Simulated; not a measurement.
**Si vacancy in GdScSi**

Computed with a plane-wave PAW code (scalar-relativistic, PAW set soft_2): PBEsol, collinear spin, 420 eV cutoff, k-mesh 3×3×3.

The relaxed host crystal (no gap at this level of theory):

```yaml
crystal:
  lattice:
    - [-2.08298, 2.08298, 7.72589]
    - [2.08298, -2.08298, 7.72589]
    - [2.08298, 2.08298, -7.72589]
  atoms:
    - { symbol: Gd, position: [0.67798, 0.67798, 0.00000] }
    - { symbol: Gd, position: [0.32202, 0.32202, 0.00000] }
    - { symbol: Sc, position: [0.00000, 0.50000, 0.50000] }
    - { symbol: Sc, position: [0.50000, 0.00000, 0.50000] }
    - { symbol: Si, position: [0.87466, 0.87466, 0.00000] }
    - { symbol: Si, position: [0.12534, 0.12534, 0.00000] }
```

Supercell of 24 atoms, rows of the matrix [[0,-1,0],[0,2,2],[-2,0,-2]] times the cell vectors; Si vacancy at (0.875, 0.875, 0.000) in fractions of the cell above. Atoms are relaxed at the host's cell, from a start shaken by 0.03 Å near the defect. The cell loses 1 of its 8 Si, so this is a heavily defective crystal.

Distances from the empty Si site (Å), by shell of the perfect crystal:

| shell | perfect crystal | relaxed, charge 0 |
| --- | --- | --- |
| 4 Sc | 2.84 | 2.92 |
| 5 Gd | 3.05 (3.04 to 3.06) | 3.10 (3.03 to 3.12) |

```json
{"charge": "0", "moment of the cell (μB)": "63.42", "gap of the cell on the mesh (eV)": "0.00"}
```

At charge 0 the unpaired electrons sit on atoms with moments (μB): 8 Gd of 7.18 to 7.23.

Formation energy of the neutral defect: 3.05 eV, taking atoms from and to the elements' standard states (no corrections for gases), so it belongs to those chemical potentials alone.

Caveats: Gd without a U keeps its half-filled shell, but its 4f levels lie too near the Fermi level; open f or d shells may hold a state above the lowest; small supercell, so energies and levels can be off by tenths of an eV; one random start near the defect, so other minima are possible.

Wall-clock times, where recorded: PBEsol single point (24 atoms), 38 s; PBEsol cell relaxation (6 atoms), 76 s; PBEsol relaxation (23 atoms), 4.2 min. They ran on 8 threads of Intel Xeon Platinum 8375C (Ice Lake). Launch command: `dft run input.yaml --threads 8 --pin off --max-ram 14336MiB --backend cpu --events-out ev --progress --plain --runs-dir out`. Each time covers all that its run computed. The machines were shared, and the program was a development build.
